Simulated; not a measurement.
# TaAl3 (101): surface energy and levels, part 2 of 2

The task, for TaAl3: compute energy, relaxation and work function or band edges of the (101) face.

DFT PBE, scalar-relativistic, plane waves, PAW. The steps go on from the part before.

## Step 5: All atoms of the slab relaxed

Input file input.yaml:

```yaml
crystal:
  lattice:
    - [3.8591726328, 0.0, 0.0]
    - [-1.9295863164, 4.6971065615, 0.0]
    - [0.0, 0.0, 24.6758764006]
  atoms:
    - { symbol: Ta, position: [0.5843796267, 0.1687592534, 0.3039405725] }
    - { symbol: Al, position: [0.8765694401, 0.7531388801, 0.3395877411] }
    - { symbol: Al, position: [0.1687592534, 0.3375185069, 0.3752349098] }
    - { symbol: Al, position: [0.4609490668, 0.9218981336, 0.4108820784] }
    - { symbol: Ta, position: [0.7531388801, 0.5062777603, 0.446529247] }
    - { symbol: Al, position: [0.0453286935, 0.090657387, 0.4821764157] }
    - { symbol: Al, position: [0.3375185069, 0.6750370137, 0.5178235843] }
    - { symbol: Al, position: [0.6297083202, 0.2594166404, 0.553470753] }
    - { symbol: Ta, position: [0.9218981336, 0.8437962671, 0.5891179216] }
    - { symbol: Al, position: [0.2140879469, 0.4281758938, 0.6247650902] }
    - { symbol: Al, position: [0.5062777603, 0.0125555206, 0.6604122589] }
    - { symbol: Al, position: [0.7984675736, 0.5969351473, 0.6960594275] }
basis:
  ecutwfc: 420
kpoints:
  mp_grid: { grid: [10, 8, 1] }
hamiltonian:
  xc: pbe
scf:
  occupations: { method: gaussian, width: 0.1 }
output:
  forces: true
  eigenvalues: true
  write_density: true
  write_potential: true
  elf: true
  volumetric_format: npy
relax:
  adjacent_minimum: "off"
  f_tol: 0.02
  max_steps: 60
efield:
  axis: 3
  dipole_correction: true
  ramp_width: 0.04
```

Started as:

```sh
dft run input.yaml --threads 2 --pin off --max-ram 5632MiB --backend cpu --events-out ev --progress --plain --runs-dir out
```

The program printed:

```text
Warning: crystal.symmetry: narrowed to the stabiliser of the k-point mesh — unitary ops 2 → 1; excluded 1 operation that carries a point of the 10×8×1 mesh (shift [0, 0, 0]) off the mesh (the run samples exactly the mesh kpoints.mp_grid names, as under crystal.symmetry.detect: false, and its converged state has the mesh's symmetry, not the crystal's; ε∞, the Born charges and the force constants of a linear response (`dielectric:` by the response, `phonons.method: dfpt`) are averaged over those of the crystal's operations that the state keeps within a tolerance, where `mesh_tensors`, `unaveraged_element` or `gamma_mean_max_change_ev_ang2` stands beside them; a row that `dielectric.field_direction` solves alone is averaged likewise, with nothing beside; a Γ-centred mesh of equal divisions is mapped onto itself by every operation and keeps the whole group, as does a half-shifted one under kpoints.further_shifts: images)
Warning: RAYON_NUM_THREADS=2 ignored (pool sized by the plan → 2); use --threads N
Engine: dft, aarch64-unknown-linux-gnu
Pseudopotentials: kind: paw
Pseudopotential: Ta, paw, valence charge 13, recommended cutoff 420 eV (normal), Ta.paw
Pseudopotential: Al, paw, valence charge 3, recommended cutoff 420 eV (normal), Al.paw
Functional definition: PBE
  parameter kappa = 0.804
  parameter beta = 0.06672455060314922
  exchange = pbe_x(kappa = kappa, mu = beta*pi^2/3)
  correlation = pbe_c(beta = beta)
Crystal: 12 atoms, lattice volume = 447.298 Å³
Basis set: ecut = 420 eV, 8791 PW (Γ), exchange–correlation on 54×72×360 points (8 copies of the dense FFT grid, shifted against one another)
Bands: 45, of which v1, the nominal top of the filled ones, is band 33 counted from 1 (32 counted from 0)
Symmetry: 1 space group operations
k-points: 42 of 80 (time reversal used)
Non-local potential: Ta, projectors of the file, l = 0: 3, l = 1: 2, l = 2: 2, l = 3: 1
Non-local potential: Al, projectors of the file, l = 0: 2, l = 1: 2, l = 2: 1
PAW form: soft (Blöchl's): semilocal exchange-correlation on the pseudo side does not see the compensation charge
PAW one-centre angular grid: Ta, 590 points (default); XC on 64 Gauss nodes
PAW one-centre angular grid: Al, 110 points (default); XC on 64 Gauss nodes
Initial density: superposition of atomic densities (neutral atoms: chi_scale 0, normalization atom), corrected by the library's trained network
Initial wavefunctions: pseudopotential atomic-orbital guess
Functional: x = pbe(κ = 0.804, μ = 0.2195149727645171), c = pbe(β = 0.06672455060314922)
SCF iter   1: F=—  HF=-34632.069590 eV  |F-HF|=—  |Δ(HF+E_count)|=         —  Δρ=3.13e-3  dr2=7.70e-1  ethr=1.77e-3  p=-0.065 e·Å  D=-2.64e-2 V/Å  ΔV_dip=0.65 eV  dr2_dipole=5.26e-1  V_vac-E_F(+/−)=4.39/3.74 eV  ⟨swp⟩=12.0  Hψ=11405  notcnv=0
efield: sawtooth ramp at fractional position 0.9800 (placed from the atoms, in the widest stretch of the axis that holds none; the zero of the levels goes with the place), width 0.0400; the density the first Hamiltonian is built on has a dipole p = -0.065 e·Å; the dipole correction subtracts the counter field D = -2.64e-2 V/Å, which shifts the + side's vacuum level by +0.65 eV against the − side's; the planar-averaged density in the ramp window peaks in size at 4.7e-5 e/Å³
preconditioner: auto → LDOS  [metal: Δε(μ)=0.010 eV  Ē_g=5.138 eV  σ=0.100 eV  W_gap=0.06  n_scr=64 (ndim 8)  ℏωp=11.4 eV  f_vac=0.455  D(μ)=7.65/eV (n_scr^D=30)  β→1.0]
SCF iter   2: F=—  HF=-34632.047429 eV  |F-HF|=—  |Δ(HF+E_count)|=   2.22e-2  Δρ=1.45e-3  dr2=1.08e-1  ethr=1.17e-3  p=-0.112 e·Å  D=-4.52e-2 V/Å  ΔV_dip=1.11 eV  dr2_dipole=6.53e-2  V_vac-E_F(+/−)=4.64/3.53 eV  ⟨swp⟩=1.4  Hψ=2244  notcnv=0  defer=65
SCF iter   3: F=—  HF=-34632.043519 eV  |F-HF|=—  |Δ(HF+E_count)|=   3.91e-3  Δρ=4.14e-4  dr2=2.63e-3  ethr=1.64e-4  p=-0.107 e·Å  D=-4.32e-2 V/Å  ΔV_dip=1.07 eV  dr2_dipole=2.88e-4  V_vac-E_F(+/−)=4.59/3.53 eV  ⟨swp⟩=1.6  Hψ=1831  notcnv=0  defer=83
SCF iter   4: F=—  HF=-34632.043911 eV  |F-HF|=—  |Δ(HF+E_count)|=   3.92e-4  Δρ=1.55e-4  dr2=5.78e-4  ethr=3.98e-6  p=-0.113 e·Å  D=-4.57e-2 V/Å  ΔV_dip=1.13 eV  dr2_dipole=6.25e-5  V_vac-E_F(+/−)=4.61/3.48 eV  ⟨swp⟩=2.1  Hψ=2576  notcnv=0  defer=68
SCF iter   5: F=—  HF=-34632.043929 eV  |F-HF|=—  |Δ(HF+E_count)|=   1.81e-5  Δρ=6.86e-5  dr2=1.28e-4  ethr=8.75e-7  p=-0.115 e·Å  D=-4.66e-2 V/Å  ΔV_dip=1.15 eV  dr2_dipole=3.32e-5  V_vac-E_F(+/−)=4.61/3.46 eV  ⟨swp⟩=2.5  Hψ=2667  notcnv=0  defer=62
iter 6 did not close the SCF: its close was put off until two iterations running show no level that it waits for move by more than its bar (scf_convergence_deferred on its scf_iter line)
SCF iter   6: F=-34632.043920 eV  HF=-34632.043926 eV  |F-HF|=6.00e-6  |Δ(HF+E_count)|=   2.73e-6  Δρ=2.39e-5  dr2=7.61e-6  ethr=1.52e-8  p=-0.116 e·Å  D=-4.70e-2 V/Å  ΔV_dip=1.16 eV  dr2_dipole=1.35e-6  V_vac-E_F(+/−)=4.61/3.46 eV  ⟨swp⟩=28.5  Hψ=21919  notcnv=0
SCF iter   7: F=-34632.043926 eV  HF=-34632.043926 eV  |F-HF|=2.20e-8  |Δ(HF+E_count)|=   3.22e-7  Δρ=6.85e-6  dr2=5.36e-7  ethr=1.15e-8  p=-0.116 e·Å  D=-4.70e-2 V/Å  ΔV_dip=1.16 eV  dr2_dipole=3.11e-8  V_vac-E_F(+/−)=4.61/3.45 eV  ⟨swp⟩=13.5  Hψ=16837  notcnv=0
SCF 1 converged in 7 iterations: F = -34632.043926 eV  dr2 = 5.36e-7
relax step   1: F+E_penalty+E_count = -34632.04392579 eV  Δ(F+E_penalty+E_count) = +0.000e0 eV  max|allowed force component| = 1.562e0 eV/Å  Δτ_max = 0.0000 Å  (7 SCF iters, dr2 threshold 1.00e-5 eV, accepted)
[... 11 lines left out ...]
relax step   2: F+E_penalty+E_count = -34632.32787252 eV  Δ(F+E_penalty+E_count) = -2.839e-1 eV  max|allowed force component| = 4.521e-1 eV/Å  Δτ_max = 0.1950 Å  (6 SCF iters, dr2 threshold 1.00e-4 eV, accepted)
[... 9 lines left out ...]
relax step   3: F+E_penalty+E_count = -34632.36808611 eV  Δ(F+E_penalty+E_count) = -4.021e-2 eV  max|allowed force component| = 1.145e-1 eV/Å  Δτ_max = 0.0928 Å  (5 SCF iters, dr2 threshold 1.28e-5 eV, accepted)
[... 9 lines left out ...]
relax step   4: F+E_penalty+E_count = -34632.37098790 eV  Δ(F+E_penalty+E_count) = -2.902e-3 eV  max|allowed force component| = 5.843e-2 eV/Å  Δτ_max = 0.0516 Å  (6 SCF iters, dr2 threshold 8.40e-7 eV, accepted)
[... 10 lines left out ...]
relax step   5: F+E_penalty+E_count = -34632.37213326 eV  Δ(F+E_penalty+E_count) = -1.145e-3 eV  max|allowed force component| = 6.699e-3 eV/Å  Δτ_max = 0.0123 Å  (7 SCF iters, accepted)
WARN: The output density's exchange-correlation potential varies sharply where the density is thin. Do not read a vacuum level from v_tot or v_xc, or from such a field of the output density. On a cell that repeats whose density bears no net charge and no dipole along the vacuum's axis use v_es (v_loc + v_h of the components); under efield.dipole_correction with no amplitude use v_es + v_field, which holds any external_charges[].barrier, or the levels of the report's work_function block, which leave it out; under a non-zero efield.amplitude the vacuum is tilted and has no level; on a cell that repeats and bears such a dipole with no correction it is tilted too, and efield.dipole_correction with no amplitude gives each side of its ramp a level where efield: is served; in a cell that repeats whose density bears a net charge (total_charge, or a fill off its count) it is curved and has none; of a slab under crystal.periodic whose density bears no net charge use v_es, which has a level on each side, short of where the two are joined; of another it falls or rises all the way out and has none; of a slab beside external_charges read slab_vacuum_level instead, which it has where they leave it neutral. The grid or the basis barely resolves most such structure, and the values can differ between equally converged runs; as a rule a tighter scf.convergence.dr2_threshold does not remove it. Where the density itself ripples (under the LDA too) a higher basis.ecutwfc lessens it. The files hold the spikes' plane waves up to the density's cutoff. Files: v_tot_of_output_density and the like, and their columns of v_z.tsv (output.write_potential); v_xc_of_output_density and the like, and their columns of v_comp_z.tsv (output.write_potential_components). Measured: with its Gaussian average of σ = 0.25 Å subtracted twice, the exchange-correlation potential is over 0.1 eV at 107 of the grid points where the equally averaged density (valence and model cores) is under 1e-3 e/Å³, and 0.498 eV at the most among them, at an averaged density of 4.1e-8 e/Å³. The input density's (outcome.potential() and, of a run that writes arrays, v_tot and v_xc) is over 0.1 eV, so measured, at 10 points of its own thin density, 0.117 eV at the most. See output.write_potential in the manual, Limitations
SCF converged after 7 iterations
Free energy (F): -34632.372133 eV
Harris-Foulkes:  -34632.372133 eV  (|F-HF|=4.73e-9)
Internal energy: -34632.329113 eV  (E = F + TS)
E sigma→0 (E₀):  -34632.350623 eV
Entropy (-TS):   -0.043020 eV (-3.585 meV/atom)
Fermi energy:    2.640273 eV
Dipole field:    D = -0.051004 V/Å  (p = -0.126078 e·Å, saw-weighted, corrected)
Work function:   Φ+ = 4.6131 eV   Φ− = 3.3546 eV
Levels:          The Fermi level and band energies are counted from a zero that moves with the ramp; work functions are not
--- Per-component energies (eV) ---
  E_band       = -991.333152
  E_kinetic    = 1299.575179
  E_local      = -32389.705321  (includes V_loc(G=0)·N_el)
  E_nonlocal   = 138.899181
  E_hartree    = 15600.990576
  E_xc         = -1008.759966
  E_vxc        = -866.947019  (∫ρ·V_xc dr)
  E_paw        = -29397.246403  (= ΣΔE_a)
  E_vpaw       = -373.171340  (= ΣTr[D̂ρ^β])
  E_aug_tail   = 0.000441  (compensation charges beyond the density's cutoff)
  E_efield     = 0.003215  (sawtooth field / dipole correction)
  E_vefield    = -1.954892  (∫n·V_field dr)
  E_ewald      = 11123.913985
  E_smearing   = -0.043020  (= −TS)
  E_closure    = -0.000000  (closes the sum)
  Σ components = -34632.372133   (vs F -34632.372133, Δ=0.00e0)
--- Forces (eV/Å), atoms counted from 1 ---
  atom   1  Ta     0.00005965    -0.00141266     0.00045385
  atom   2  Al    -0.00003054     0.00151777     0.00020422
  atom   3  Al    -0.00002486     0.00104131     0.00104732
  atom   4  Al    -0.00004642    -0.00387810    -0.00281123
  atom   5  Ta    -0.00000806    -0.00071523    -0.00342531
  atom   6  Al     0.00006904     0.00326581     0.00149731
  atom   7  Al     0.00001123    -0.00011893     0.00669528
  atom   8  Al     0.00001273     0.00308646     0.00287619
  atom   9  Ta     0.00000443    -0.00013138    -0.00492689
  atom  10  Al    -0.00008981     0.00034638    -0.00099992
  atom  11  Al    -0.00001758    -0.00495111    -0.00184794
  atom  12  Al     0.00006070     0.00194638     0.00119743
  max |Σ_I F_I| component: 3.97e-5 eV/Å
--- Band table (eV; the first three rows and the last of 42) ---
  k-point 0: bands = ["-65.4546", "-64.9883", "-64.8441", "-32.1967", "-31.8832", "-31.8389", "-31.5991", "-31.5661", "-31.4373", "-31.4317", "-31.4143", "-31.2956", "-7.5232", "-6.5514", "-5.2281", "-3.6875", "-1.9002", "-1.6076", "-0.9984", "-0.6569", "-0.0628", "0.0151", "0.2106", "0.4067", "0.8702", "0.9759", "1.1079", "1.5460", "1.5524", "1.7002", "2.0488", "2.0626", "2.6511", "2.7550", "2.9576", "3.9223", "3.9826", "4.3965", "4.6627", "4.7154", "5.1034", "5.1329", "5.3936", "5.7809", "5.9588"]
[... 3 lines left out ...]
--- Relaxed structure (5 steps of the walk, 5 accepted, 0 SCFs on fresh bases) ---
  F+E_penalty+E_count = -34632.37213326 eV   max|allowed force component| = 6.699e-3 eV/Å
  atoms:
    - { symbol: Ta, position: [0.5863351970512802, 0.17268323205210356, 0.31085100858218767] }
    - { symbol: Al, position: [0.8798891880839679, 0.7597253300592103, 0.33502271860055516] }
    - { symbol: Al, position: [0.18161958938203476, 0.3632206513809855, 0.37221878517536866] }
    - { symbol: Al, position: [0.4627122512025046, 0.9255077565513674, 0.4100076788463652] }
    - { symbol: Ta, position: [0.7542698918499705, 0.5085829930592568, 0.4453754843097916] }
    - { symbol: Al, position: [0.04533173762130265, 0.09064165376199995, 0.4816468537130564] }
    - { symbol: Al, position: [0.3359184269930369, 0.6718362591800691, 0.5176894024772997] }
    - { symbol: Al, position: [0.6262510843224945, 0.25259015472383284, 0.5540458023916706] }
    - { symbol: Ta, position: [0.9195271008442795, 0.8390365121865799, 0.5879355050171866] }
    - { symbol: Al, position: [0.20900720114799098, 0.41812203045096524, 0.6236759960425746] }
    - { symbol: Al, position: [0.5048421577370982, 0.009550528631400398, 0.6686253735893889] }
    - { symbol: Al, position: [0.7913793758640388, 0.5826693021622286, 0.692905391254555] }
```

It took 5.2 min on 2 threads of Arm Neoverse V1, shared host; peak memory 1 GiB.

The steps of the relaxation:

| step | energy from step 1 (eV/cell) | largest force component (eV/Å) |
| --- | --- | --- |
| 1 | 0.0000 | 1.5616 |
| 2 | -0.2839 | 0.4521 |
| 3 | -0.3242 | 0.1145 |
| 4 | -0.3271 | 0.0584 |
| 5 | -0.3282 | 0.0067 |

Step 1 is the start.

Read from this run: work function 4.61 eV (top face), 3.35 eV (bottom face); dipole along +c -0.126 e·Å per cell.

Plane-averaged electrostatic potential energy of an electron across the slab, counted from the Fermi level:

(z (Å), V (eV)): (1.92, 3.35), (2.47, 3.35), (2.74, 3.35), (3.29, 3.35), (3.56, 3.35), (4.11, 3.35), (4.39, 3.34), (4.94, 3.30), (5.48, 3.17), (5.76, 3.01), (6.31, 2.19), (6.58, 1.18), (7.13, -3.73), (7.40, -7.29), (7.95, -9.52), (8.50, -6.37), (8.77, -5.29), (9.32, -3.83), (9.60, -4.59), (10.14, -5.21), (10.42, -7.05), (10.97, -10.01), (11.52, -7.44), (11.79, -5.51), (12.34, -4.93), (12.61, -4.31), (13.16, -4.90), (13.43, -5.10), (13.98, -7.52), (14.53, -10.11), (14.81, -9.05), (15.35, -4.44), (15.63, -3.70), (16.18, -4.18), (16.45, -4.42), (17.00, -4.17), (17.55, -1.18), (17.82, 0.65), (18.37, 3.44), (18.64, 4.00), (19.19, 4.45), (19.47, 4.53), (20.01, 4.59), (20.56, 4.61), (20.84, 4.61), (21.39, 4.61), (21.66, 4.61), (22.21, 4.61), (22.48, 4.61), (23.03, 4.61)

The maps below are laid out on this run's own conventional cell (a, b, c = 9.394, 3.859, 24.676 Å).

Density in a lattice plane of the grid's cell (edges 9.39 and 24.68 Å, at 0.000 of the third edge), which holds Ta and Al.

Values in e/Å³, 12 rows by 6 columns:
```
0.00 0.00 0.00 0.00 0.00 0.00
0.00 0.00 0.00 0.00 0.00 0.00
0.01 0.01 0.02 0.02 0.04 0.06
0.11 0.15 0.15 0.06 0.22 0.21
1.90 0.20 0.21 0.19 0.19 1.51
0.15 0.20 0.09 0.12 0.24 0.18
0.12 0.22 0.22 0.08 0.41 0.57
0.24 0.25 0.10 0.71 0.79 0.10
0.03 0.02 0.01 0.02 0.04 0.02
0.00 0.00 0.00 0.00 0.00 0.00
0.00 0.00 0.00 0.00 0.00 0.00
0.00 0.00 0.00 0.00 0.00 0.00
```
Columns run along the first of these edges and rows up along the second, over one cell in 6 and 12 even steps from the bottom left corner. Atoms in the plane (fractional): Ta at (0.59, 0.31), Al at (0.88, 0.34), Al at (0.18, 0.37), Al at (0.46, 0.41), Ta at (0.75, 0.45), Al at (0.05, 0.48), Al at (0.34, 0.52), Al at (0.63, 0.55), Ta at (0.92, 0.59), Al at (0.21, 0.62), Al at (0.50, 0.67), Al at (0.79, 0.69).

ELF in the same plane.

Values, 12 rows by 6 columns:
```
0.00 0.00 0.00 0.00 0.00 0.00
0.00 0.00 0.01 0.00 0.01 0.02
0.05 0.04 0.31 0.40 0.68 0.76
0.34 0.50 0.36 0.41 0.65 0.39
0.61 0.47 0.61 0.55 0.35 0.55
0.14 0.53 0.01 0.20 0.52 0.27
0.27 0.64 0.63 0.02 0.16 0.26
0.65 0.71 0.22 0.32 0.28 0.01
0.49 0.28 0.08 0.02 0.07 0.36
0.01 0.01 0.00 0.00 0.00 0.00
0.00 0.00 0.00 0.00 0.00 0.00
0.00 0.00 0.00 0.00 0.00 0.00
```
Columns run along the first of these edges and rows up along the second, over one cell in 6 and 12 even steps from the bottom left corner. Atoms in the plane (fractional): Ta at (0.59, 0.31), Al at (0.88, 0.34), Al at (0.18, 0.37), Al at (0.46, 0.41), Ta at (0.75, 0.45), Al at (0.05, 0.48), Al at (0.34, 0.52), Al at (0.63, 0.55), Ta at (0.92, 0.59), Al at (0.21, 0.62), Al at (0.50, 0.67), Al at (0.79, 0.69).

Both are smooth fields of the valence electrons: close to the nuclei they are not physical.

Outside the cores ELF peaks at 0.91 beside Al, off the lines to its neighbours, 1.2 Å from Al; 0.78 on the Al–Ta line, 1.0 Å from Al; 0.75 on the Al–Al line, 1.1 Å from Al.

## Step 6: What the (101) slab gives

γ = (E_slab − N E_bulk) / (2A); here N = 12 and A = 18.13 Å².

|  | as cut | relaxed |
| --- | --- | --- |
| surface energy, mean of both faces | 2.67 J/m² | 2.52 J/m² |
| work function | 4.61 eV (top face), 3.45 eV (bottom face) | 4.61 eV (top face), 3.35 eV (bottom face) |
| dipole along +c (e·Å/cell) | -0.116 | -0.126 |

How the layers moved (bottom to top):

```tsv
plane	atoms	spacing to the next, as cut (Å)	relaxed (Å)	change (%)	rumpling (Å)
1	Ta	0.880	0.596	-32.2	0.000
2	Al	0.880	0.918	+4.3	0.000
3	Al	0.880	0.932	+6.0	0.000
4	Al	0.880	0.873	-0.8	0.000
5	Ta	0.880	0.895	+1.8	0.000
6	Al	0.880	0.889	+1.1	0.000
7	Al	0.880	0.897	+2.0	0.000
8	Al	0.880	0.836	-4.9	0.000
9	Ta	0.880	0.882	+0.3	0.000
10	Al	0.880	1.109	+26.1	0.000
11	Al	0.880	0.599	-31.9	0.000
12	Al				0.000
```

## Step 7: Results

What follows sums up all 2 parts.

| quantity | value |
| --- | --- |
| surface energy, (101), cut with Al on top | 2.52 J/m² |
| work function, (101), cut with Al on top | 4.61 eV (top face), 3.35 eV (bottom face) |

**Reading.** The outermost spacing of (101) contracts by 31.9 %, and relaxation gains 0.145 J/m² a face. The runs treat Ta without spin-orbit coupling.
